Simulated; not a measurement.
**AgI: all-electron results**

```
Ag I
1.0
     0.00000    3.03350    3.03350
     3.03350    0.00000    3.03350
     3.03350    3.03350    0.00000
Ag I
1 1
Cartesian
  0.0000 0.0000 0.0000
  3.0335 3.0335 3.0335
```

Atom numbers follow the list: Ag1, I2.

The cell is COD entry 1509386, as deposited and not checked against the literature; nothing was relaxed.

Spin–orbit coupling is left out, though it moves levels of the heavy atoms by tenths of an eV or more.

All numbers are computed: DFT, PBEsol, all-electron LAPW, scalar-relativistic; DFT, PBEsol, PAW with the program's default frozen-core files, scalar-relativistic.

For LAPW: a Γ-centred 8×8×8 k mesh, Fermi–Dirac smearing of 0.02 eV, basis error target 0.25 meV/atom, no spin polarisation. PAW takes a cutoff of 420 eV at this cell (files made with PBE, cores remade for this functional). The runs share mesh, smearing and spin set-up. Values come from LAPW unless marked.

```json
{
 "Löwdin charges (with 0.11 e of the cell spilling out of the atomic basis, so their sizes and signs hang on that basis)": "Ag1 0.44, I2 -0.33 e",
 "Bader charges (from the PAW run)": "Ag1 +0.30, I2 -0.30 e",
 "Band gap": "0.50 eV, indirect from L (0.5, 0.5, 0.5) to X (0.5, 0, 0.5)",
 "Volume per atom": "27.91 Å³"
}
```

**Question.** Predict this quantity. Smallest direct gap on the path.

**Answer.** 2.31 eV.

**Question.** Predict this quantity. Pressure at this cell.

**Answer.** -17.0 kbar.

Cost: of two timed runs behind this (inputs of 2 atoms), the shorter took 11 s of wall time and the longer 18 s, on one thread of Arm Neoverse V2. Launch command: `dft run input.yaml --threads 1 --pin off --max-ram 3072MiB --backend cpu --events-out ev --progress --plain --runs-dir out`. The hosts were shared with other jobs. The program was a development build.
